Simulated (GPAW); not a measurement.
# TiPd (Pm-3m) in GPAW: further runs, part 2 of 2

GPAW 26.7.0. The steps go on from the part before.

### 3 Equation of state, AM05

Contents of run.py:

```python
from ase.eos import EquationOfState
from ase.io import Trajectory, read
from ase.units import GPa
from gpaw import GPAW, PW, setup_paths

setup_paths.insert(0, '.')

atoms = read('TiPd.cif')

traj = Trajectory('eos.traj', 'w')
volumes, energies = [], []
for x in [0.94, 0.96, 0.98, 1.0, 1.02, 1.04, 1.06]:
    a = atoms.copy()
    a.set_cell(atoms.cell * x**(1 / 3), scale_atoms=True)
    calc = GPAW(mode=PW(600),
                xc='AM05',
                kpts={'size': (7, 7, 7), 'gamma': True},
                occupations={'name': 'fermi-dirac', 'width': 0.05},
                nbands=27,
                convergence={'density': 1e-05, 'energy': 1e-05},
                maxiter=150,
                txt=f'eos-{x:.2f}.txt')
    a.calc = calc
    energies.append(a.get_potential_energy(force_consistent=True))
    volumes.append(a.get_volume())
    p = -a.get_stress()[:3].mean() / GPa
    calc.write(f'eos-{x:.2f}.gpw')
    traj.write(a)
    print(f'{x:.2f} {volumes[-1]:10.4f} A^3 {energies[-1]:14.6f} eV {p:9.3f} GPa', flush=True)

v0, e0, B = EquationOfState(volumes, energies, eos='birchmurnaghan').fit()
print(f'V0 = {v0:.4f} A^3, E0 = {e0:.6f} eV, B0 = {B / GPa:.2f} GPa')
```

Contents of TiPd.cif:

```cif
data_TiPd
_cell_length_a 3.18000000
_cell_length_b 3.18000000
_cell_length_c 3.18000000
_cell_angle_alpha 90.00000000
_cell_angle_beta 90.00000000
_cell_angle_gamma 90.00000000
_space_group_name_H-M_alt 'Pm-3m'
_space_group_name_Hall '-P 4 2 3'
_space_group_IT_number 221
loop_
_space_group_symop_operation_xyz
'x,y,z'
'-x,-y,-z'
'-y,x,z'
'y,-x,-z'
'-x,-y,z'
'x,y,-z'
'y,-x,z'
'-y,x,-z'
'x,-y,-z'
'-x,y,z'
'-y,-x,-z'
'y,x,z'
'-x,y,-z'
'x,-y,z'
'y,x,-z'
'-y,-x,z'
'z,x,y'
'-z,-x,-y'
'z,-y,x'
'-z,y,-x'
'z,-x,-y'
'-z,x,y'
'z,y,-x'
'-z,-y,x'
'-z,x,-y'
'z,-x,y'
'-z,-y,-x'
'z,y,x'
'-z,-x,y'
'z,x,-y'
'-z,y,x'
'z,-y,-x'
'y,z,x'
'-y,-z,-x'
'x,z,-y'
'-x,-z,y'
'-y,z,-x'
'y,-z,x'
'-x,z,y'
'x,-z,-y'
'-y,-z,x'
'y,z,-x'
'-x,-z,-y'
'x,z,y'
'y,-z,-x'
'-y,z,x'
'x,-z,y'
'-x,z,-y'
loop_
_atom_site_label
_atom_site_type_symbol
_atom_site_symmetry_multiplicity
_atom_site_Wyckoff_symbol
_atom_site_fract_x
_atom_site_fract_y
_atom_site_fract_z
_atom_site_occupancy
Pd1 Pd 1 a 0.0000000000 0.0000000000 0.0000000000 1
Ti1 Ti 1 b 0.5000000000 0.5000000000 0.5000000000 1
```

Potentials or basis: PAW data sets generated in the run's folder for this functional, pw.

Run with:

```console
> gpaw-setup -f AM05 Pd Ti
> OMP_NUM_THREADS=1 python run.py
```

Log:

```text
__  _  _
 | _ |_)|_||  |
 |__||  | ||/\| - 26.7.0

Input parameters:
  mode=PW(ecut=600.0),
  convergence={'density': 1e-05, 'energy': 1e-05},
  kpts=MonkhorstPack(size=(7, 7, 7), gamma=True),
  maxiter=150,
  nbands=27,
  occupations=Occupations(name='fermi-dirac', width=0.05),
  xc=XC(name='AM05')

Diagonalizing LCAO Hamiltonian
Converting LCAO to pw mode
   .-------.
  /|       |
 * |       |
 | |  Ti   |
 | .-------.
 |/       /
 Pd------*

Atoms  # Å, Bohr magnetons
|   | symbol |        x |        y |        z |    initial magnetic moments |
|---|--------|----------|----------|----------|-----------------------------|
| 0 |     Pd | 0.000000 | 0.000000 | 0.000000 | ( 0.0000,  0.0000,  0.0000) |
| 1 |     Ti | 1.557542 | 1.557542 | 1.557542 | ( 0.0000,  0.0000,  0.0000) |

Unit cell  # Å
| periodic |        x |        y |        z |  lengths |    angles |
|----------|----------|----------|----------|----------|-----------|
|      yes | 3.115084 | 0.000000 | 0.000000 | 3.115084 | 90.000000 |
|      yes | 0.000000 | 3.115084 | 0.000000 | 3.115084 | 90.000000 |
|      yes | 0.000000 | 0.000000 | 3.115084 | 3.115084 | 90.000000 |

Number of symmetries: 48
Symmetry operations  # r_c * U_cc + t_c -> r_c
|    | kind |            matrix            |
|----|------|------------------------------|
|  0 |  E   |  1, 0, 0,  0, 1, 0,  0, 0, 1 |
|  1 |  σ   |  1, 0, 0,  0, 1, 0,  0, 0,-1 |
|  2 |  σ   |  1, 0, 0,  0, 0, 1,  0, 1, 0 |
|  3 |  C4  |  1, 0, 0,  0, 0, 1,  0,-1, 0 |
|  4 |  C4  |  1, 0, 0,  0, 0,-1,  0, 1, 0 |
|  5 |  σ   |  1, 0, 0,  0, 0,-1,  0,-1, 0 |
|  6 |  σ   |  1, 0, 0,  0,-1, 0,  0, 0, 1 |
|  7 |  C2  |  1, 0, 0,  0,-1, 0,  0, 0,-1 |
|  8 |  σ   |  0, 1, 0,  1, 0, 0,  0, 0, 1 |
|  9 |  C2  |  0, 1, 0,  1, 0, 0,  0, 0,-1 |
| 10 |  C3  |  0, 1, 0,  0, 0, 1,  1, 0, 0 |
| 11 |  S6  |  0, 1, 0,  0, 0, 1, -1, 0, 0 |
| 12 |  S6  |  0, 1, 0,  0, 0,-1,  1, 0, 0 |
| 13 |  C3  |  0, 1, 0,  0, 0,-1, -1, 0, 0 |
| 14 |  C4  |  0, 1, 0, -1, 0, 0,  0, 0, 1 |
| 15 |  S4  |  0, 1, 0, -1, 0, 0,  0, 0,-1 |
| 16 |  C3  |  0, 0, 1,  1, 0, 0,  0, 1, 0 |
| 17 |  S6  |  0, 0, 1,  1, 0, 0,  0,-1, 0 |
| 18 |  σ   |  0, 0, 1,  0, 1, 0,  1, 0, 0 |
| 19 |  C4  |  0, 0, 1,  0, 1, 0, -1, 0, 0 |
| 20 |  C2  |  0, 0, 1,  0,-1, 0,  1, 0, 0 |
| 21 |  S4  |  0, 0, 1,  0,-1, 0, -1, 0, 0 |
| 22 |  S6  |  0, 0, 1, -1, 0, 0,  0, 1, 0 |
| 23 |  C3  |  0, 0, 1, -1, 0, 0,  0,-1, 0 |
| 24 |  S6  |  0, 0,-1,  1, 0, 0,  0, 1, 0 |
| 25 |  C3  |  0, 0,-1,  1, 0, 0,  0,-1, 0 |
| 26 |  C4  |  0, 0,-1,  0, 1, 0,  1, 0, 0 |
| 27 |  σ   |  0, 0,-1,  0, 1, 0, -1, 0, 0 |
| 28 |  S4  |  0, 0,-1,  0,-1, 0,  1, 0, 0 |
| 29 |  C2  |  0, 0,-1,  0,-1, 0, -1, 0, 0 |
| 30 |  C3  |  0, 0,-1, -1, 0, 0,  0, 1, 0 |
| 31 |  S6  |  0, 0,-1, -1, 0, 0,  0,-1, 0 |
| 32 |  C4  |  0,-1, 0,  1, 0, 0,  0, 0, 1 |
| 33 |  S4  |  0,-1, 0,  1, 0, 0,  0, 0,-1 |
| 34 |  S6  |  0,-1, 0,  0, 0, 1,  1, 0, 0 |
| 35 |  C3  |  0,-1, 0,  0, 0, 1, -1, 0, 0 |
| 36 |  C3  |  0,-1, 0,  0, 0,-1,  1, 0, 0 |
| 37 |  S6  |  0,-1, 0,  0, 0,-1, -1, 0, 0 |
| 38 |  σ   |  0,-1, 0, -1, 0, 0,  0, 0, 1 |
| 39 |  C2  |  0,-1, 0, -1, 0, 0,  0, 0,-1 |
| 40 |  σ   | -1, 0, 0,  0, 1, 0,  0, 0, 1 |
| 41 |  C2  | -1, 0, 0,  0, 1, 0,  0, 0,-1 |
| 42 |  C2  | -1, 0, 0,  0, 0, 1,  0, 1, 0 |
| 43 |  S4  | -1, 0, 0,  0, 0, 1,  0,-1, 0 |
| 44 |  S4  | -1, 0, 0,  0, 0,-1,  0, 1, 0 |
| 45 |  C2  | -1, 0, 0,  0, 0,-1,  0,-1, 0 |
| 46 |  C2  | -1, 0, 0,  0,-1, 0,  0, 0, 1 |
| 47 |  i   | -1, 0, 0,  0,-1, 0,  0, 0,-1 |

BZ-sampling:
  Number of BZ points: 343
  Number of IBZ points: 20

  Monkhorst-Pack size: [7, 7, 7]
  Monkhorst-Pack shift: [0, 0, 0]

K-points  # in reciprocal-cell coordinates
|     |                                coordinates |     weight |
|-----|--------------------------------------------|------------|
|   0 | (  0.00000000,   0.00000000,   0.00000000) | 0.00291545 |
|   1 | (  0.14285714,   0.00000000,   0.00000000) | 0.01749271 |
|   2 | (  0.14285714,   0.14285714,   0.00000000) | 0.03498542 |
|   3 | (  0.14285714,   0.14285714,   0.14285714) | 0.02332362 |
|   4 | (  0.28571429,   0.00000000,   0.00000000) | 0.01749271 |
|   5 | (  0.28571429,   0.14285714,   0.00000000) | 0.06997085 |
|   6 | (  0.28571429,   0.14285714,   0.14285714) | 0.06997085 |
|   7 | (  0.28571429,   0.28571429,   0.00000000) | 0.03498542 |
|   8 | (  0.28571429,   0.28571429,   0.14285714) | 0.06997085 |
|   9 | (  0.28571429,   0.28571429,   0.28571429) | 0.02332362 |
| ... |                                            |            |
|  19 | (  0.42857143,   0.42857143,   0.42857143) | 0.02332362 |

Plane wave coefficients: 1021
Cutoff: 600.0 eV

Spin-components: 1 (collinear spins)
Bands:           27
Projectors:      12
Spin-degeneracy: 2
Datatype:        complex128

Parallelization:
  kpt:    1
  domain: 1
  band:   1

Density:
  Valence electrons: 28.0
  Components: 1
  Grid points: [18 18 18]
  Charge: 0.0  # |e|

Potential:
  Grid points: [18 18 18]

species:
  Pd:
    name:    Palladium
    Z:       46.0
    valence: 16
    core:    30
    charge:  0.0  # [|e|]
    compensation charges:
      type: gauss
      rc: 0.38  # [Å]
      lmax: 2
    cutoffs:
      filter: 2.38  # [Å]
      core: 2.28  # [Å]
    projectors
    | kind |    occ | energy [eV] | rcut [Å] |
    |------|--------|-------------|----------|
    |   5s |  0.000 |      -3.247 |    1.228 |
    |   4p |  6.000 |     -51.084 |    1.360 |
    |   5p |  0.000 |      -0.250 |    1.360 |
    |   4d | 10.000 |      -4.019 |    1.228 |
    |    s |        |      23.964 |    1.228 |
    |    d |        |      23.192 |    1.228 |

    Using partial waves for Pd as LCAO basis

  Ti:
    name:    Titanium
    Z:       22.0
    valence: 12
    core:    10
    charge:  0.0  # [|e|]
    compensation charges:
      type: gauss
      rc: 0.38  # [Å]
      lmax: 2
    cutoffs:
      filter: 2.23  # [Å]
      core: 1.02  # [Å]
    projectors
    | kind |    occ | energy [eV] | rcut [Å] |
    |------|--------|-------------|----------|
    |   3s |  2.000 |     -62.328 |    1.270 |
    |   4s |  2.000 |      -4.415 |    1.270 |
    |   3p |  6.000 |     -38.737 |    1.058 |
    |   4p |  0.000 |      -1.410 |    1.058 |
    |   3d |  2.000 |      -4.262 |    1.058 |
    |    d |        |      22.949 |    1.058 |

    Using partial waves for Ti as LCAO basis

Reference energy: -160282.041459  # eV

eigensolver:
  PPCG
  Converge bands: occupied
  niter=2

density mixing:
  MSR1-Mixer
  Pratt-step length: 0.05
  Maximum mixing coefficient: 0.75
  Old densities: 10
  SVD Regularization: 0.005
  Good broyden scale: 1.0
  Trust region scale: 1.0
  Backstep threshold: 4.0
  History deletion threshold: 6.0
  Fourier metric: weight=20.0, sigma=0.015

occupation numbers:
  Fermi-Dirac:
    width: 0.0500  # eV

poisson solver:
  ecut: 4800.0  # eV

xc functional:
  name: AM05 with 2 nearest neighbor stencil

convergence criteria:
- Maximum integral of absolute [dens]ity change: 1e-05 electrons / valence electron
- Maximum [total energy] change in last 3 cyles: 1e-05 eV / valence electron
- Maximum integral of absolute [eigenst]ate change: 4e-08 eV^2 / valence electron
maximum number of iterations: 150

SCF iterations
|iter     | |      energy | eigst |  dens |
|---------|-|-------------|-------|-------|
|iter:   1| |  -17.906196 | +0.18 |       |
|iter:   2| |  -13.914235 | -1.51 | -0.65 |
|iter:   3| |  -12.957139 | -1.96 | -1.02 |
|iter:   4| |  -12.309605 | -1.61 | -1.18 |
|iter:   5| |  -12.242992 | -2.57 | -1.65 |
|iter:   6| |  -12.212595 | -3.42 | -1.91 |
|iter:   7| |  -12.208452 | -3.20 | -2.21 |
|iter:   8| |  -12.204596 | -4.19 | -2.35 |
|iter:   9| |  -12.203995 | -4.96 | -2.78 |
|iter:  10| |  -12.203978 | -6.15 | -3.47 |
|iter:  11| |  -12.203971c| -6.49 | -3.81 |
|iter:  12| |  -12.203971c| -8.08c| -5.13c|

Converged in 12 steps
Energy contributions relative to reference atoms: (reference = -160282.041459)

Energy contributions:
  Kinetic:           2.572832
  Coulomb:          -7.876492
  Zero:             -0.019152
  External:          0.000000
  Xc:               -6.871410
  Entropy:          -0.019498
  Spinorbit:         0.000000
  ----------------------------
  Free energy:     -12.213720
  Extrapolated:    -12.203971

dipole moment: (-9.368556, -9.368556, -9.368556)  # |e|*Ang

Fermi level: 10.306
Eigenvalues  # (at kpt = [0.000, 0.000, 0.000])
| band index |      eig [eV] | occ [0-2] |
|------------|---------------|-----------|
|          0 |       -46.755 |     2.000 |
|        ... |               |           |
|          5 |       -23.086 |     2.000 |
|          6 |       -23.086 |     2.000 |
|          7 |         2.709 |     2.000 |
|          8 |         4.817 |     2.000 |
|          9 |         4.817 |     2.000 |
|         10 |         7.159 |     2.000 |
[... 8 lines left out ...]
|         19 |        18.682 |     0.000 |
|         20 |        18.682 |     0.000 |
|        ... |               |           |
|         26 |        28.401 |     0.000 |

No gap
No difference between direct/indirect transitions

Stress tensor  # eV/Ang^3
|         x |         y |         z |
|-----------|-----------|-----------|
| -0.016181 |  0.000000 |  0.000000 |
|  0.000000 | -0.016181 |  0.000000 |
|  0.000000 |  0.000000 | -0.016181 |

# Writing to eos-0.94.gpw (mode='')
```

What came out:

* Equilibrium volume: 15.39 Å³/atom
* Bulk modulus: 172 GPa
* Pressure derivative of the bulk modulus: 5.0 (rough: it moves with the points fitted)

Energy against volume, from the lowest point:
```csv
volume (Å³/atom),energy (meV/atom)
15.114,2.50
15.436,0.00
15.757,4.30
16.079,15.00
16.400,31.37
16.722,52.44
17.043,77.80
```
